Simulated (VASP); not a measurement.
Input of a VASP 6.6.1 run:

The input POSCAR:

```
GaP
1.0
    3.7989960000      0.0000000000      0.0000000000
   -1.8994980000      3.2900270000      0.0000000000
    0.0000000000      0.0000000000      6.2650710000
Ga P
2 2
Direct
    0.6666667000      0.3333333000      0.5001077000
    0.3333333000      0.6666667000      0.0001076700
    0.6666667000      0.3333333000      0.8738923000
    0.3333333000      0.6666667000      0.3738923000
```

Contents of INCAR.step1:

```
SYSTEM = GaP
PREC = Accurate ; ENCUT = 520
EDIFF = 1E-7 ; ISMEAR = 0
SIGMA = 0.02 ; LREAL = .FALSE.
LASPH = .TRUE. ; NELM = 80
ALGO = Fast ; ISIF = 2
LWAVE = .FALSE. ; LCHARG = .TRUE.
NBANDS = 26
```

KPOINTS.step1

```
Automatic mesh
0
G
  9 9 4
  0 0 0
```

INCAR.step2

```
SYSTEM = GaP
PREC = Accurate ; ENCUT = 520
EDIFF = 1E-7 ; ISMEAR = 0
SIGMA = 0.05 ; LREAL = .FALSE.
LASPH = .TRUE. ; NELM = 80
ALGO = Fast ; ISIF = 2
LWAVE = .FALSE. ; LCHARG = .FALSE.
NBANDS = 26 ; ICHARG = 11
```

The input KPOINTS.step2:

```
path GMKGALHA,LM,KH
20
line-mode
reciprocal
 0.0000000000  0.0000000000  0.0000000000  G
 0.5000000000  0.0000000000  0.0000000000  M

 0.5000000000  0.0000000000  0.0000000000  M
 0.3333333333  0.3333333333  0.0000000000  K

 0.3333333333  0.3333333333  0.0000000000  K
 0.0000000000  0.0000000000  0.0000000000  G

 0.0000000000  0.0000000000  0.0000000000  G
 0.0000000000  0.0000000000  0.5000000000  A

 0.0000000000  0.0000000000  0.5000000000  A
 0.5000000000  0.0000000000  0.5000000000  L

 0.5000000000  0.0000000000  0.5000000000  L
 0.3333333333  0.3333333333  0.5000000000  H

 0.3333333333  0.3333333333  0.5000000000  H
 0.0000000000  0.0000000000  0.5000000000  A

 0.5000000000  0.0000000000  0.5000000000  L
 0.5000000000  0.0000000000  0.0000000000  M

 0.3333333333  0.3333333333  0.0000000000  K
 0.3333333333  0.3333333333  0.5000000000  H
```

Potentials or basis: VASP PAW LDA potentials, release 64 (Ga_d, P).

The run is started by

```bash
$ cat potpaw_LDA.64/Ga_d/POTCAR potpaw_LDA.64/P/POTCAR > POTCAR
$ cp INCAR.step1 INCAR
$ cp KPOINTS.step1 KPOINTS
$ mpirun -np 1 vasp_std > vasp.out
$ cp INCAR.step2 INCAR
$ cp KPOINTS.step2 KPOINTS
$ mpirun -np 1 vasp_std > vasp.out
```

Problem. Estimate the band gap along the path.

Solution. 1.30 eV, direct.

Problem. Predict the band gap on the k mesh.

Solution. 1.30 eV, direct.

Levels at the corners of the path, in eV from the valence-band top:
| point | band 14 | band 15 | band 16 | band 17 | band 18 | band 19 | band 20 | band 21 | band 22 | band 23 |
| --- | --- | --- | --- | --- | --- | --- | --- | --- | --- | --- |
| Γ | -1.31 | -1.31 | -0.20 | 0.00 | 0.00 | 1.30 | 1.92 | 3.53 | 3.53 | 3.93 |
| M | -5.86 | -4.43 | -2.90 | -2.65 | -1.28 | 1.33 | 2.83 | 3.67 | 4.53 | 5.79 |
| M | -5.86 | -4.43 | -2.90 | -2.65 | -1.28 | 1.33 | 2.83 | 3.67 | 4.53 | 5.79 |
| K | -6.32 | -4.96 | -3.31 | -3.31 | -3.05 | 1.95 | 5.05 | 5.05 | 6.72 | 6.87 |
| K | -6.32 | -4.96 | -3.31 | -3.31 | -3.05 | 1.95 | 5.05 | 5.05 | 6.72 | 6.87 |
| Γ | -1.31 | -1.31 | -0.20 | 0.00 | 0.00 | 1.30 | 1.92 | 3.53 | 3.53 | 3.93 |
| Γ | -1.31 | -1.31 | -0.20 | 0.00 | 0.00 | 1.30 | 1.92 | 3.53 | 3.53 | 3.93 |
| A | -4.16 | -0.75 | -0.75 | -0.75 | -0.75 | 2.10 | 2.10 | 4.33 | 4.33 | 4.33 |
| A | -4.16 | -0.75 | -0.75 | -0.75 | -0.75 | 2.10 | 2.10 | 4.33 | 4.33 | 4.33 |
| L | -6.97 | -2.30 | -2.30 | -2.22 | -2.22 | 1.55 | 1.55 | 2.88 | 2.88 | 6.92 |
| L | -6.97 | -2.30 | -2.30 | -2.22 | -2.22 | 1.55 | 1.55 | 2.88 | 2.88 | 6.92 |
| H | -6.94 | -4.20 | -4.20 | -1.84 | -1.84 | 2.38 | 2.38 | 4.65 | 4.65 | 6.38 |
| H | -6.94 | -4.20 | -4.20 | -1.84 | -1.84 | 2.38 | 2.38 | 4.65 | 4.65 | 6.38 |
| A | -4.16 | -0.75 | -0.75 | -0.75 | -0.75 | 2.10 | 2.10 | 4.33 | 4.33 | 4.33 |
| L | -6.97 | -2.30 | -2.30 | -2.22 | -2.22 | 1.55 | 1.55 | 2.88 | 2.88 | 6.92 |
| M | -5.86 | -4.43 | -2.90 | -2.65 | -1.28 | 1.33 | 2.83 | 3.67 | 4.53 | 5.79 |
| K | -6.32 | -4.96 | -3.31 | -3.31 | -3.05 | 1.95 | 5.05 | 5.05 | 6.72 | 6.87 |
| H | -6.94 | -4.20 | -4.20 | -1.84 | -1.84 | 2.38 | 2.38 | 4.65 | 4.65 | 6.38 |

Caveat: the log is that of the step along the path at fixed density, whose energy, stress, charges and moments have no meaning.

The LDA band structure behind this (4 atoms in its input) took 7.8 min (wall time) on one MPI rank of AMD EPYC 7R43 (Zen 3). The host was shared with other jobs.
